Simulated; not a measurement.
Choice of functional: Bi

```
Bi
1.0
     2.27300    1.31232    3.95400
    -2.27300    1.31232    3.95400
     0.00000   -2.62463    3.95400
Bi
2
Direct
  0.23389 0.23389 0.23389
  0.76611 0.76611 0.76611
```

Atom numbers follow the list: Bi1, Bi2.

The structure is an experimental refinement, used without relaxation.

No spin–orbit coupling, which matters for the heavy atoms here.

One fixed cell is solved with several functionals by full-potential LAPW, scalar-relativistically. A positive pressure means that the functional wants a larger cell.

Sampling and basis: a Γ-centred 11×11×11 k mesh, Fermi–Dirac smearing of 0.03 eV, basis error target 0.25 meV/atom, no spin polarisation.

```tsv
setting	P (GPa)	force Bi2 z (eV/Å)	lowest level at Γ above −25 eV, from the valence-band top or, without a gap, the Fermi level (eV)
PBE	1.79	-0.192	-22.91
LDA	-1.83	-0.040	-22.78
PBEsol	-0.62	-0.123	-22.84
r²SCAN	0.89	-0.008	-23.73
```

Cost: 4 timed runs behind this (inputs of 2 atoms) took 51 s to 2 min of wall time each, on one thread (processor not recorded). The program was a development build.
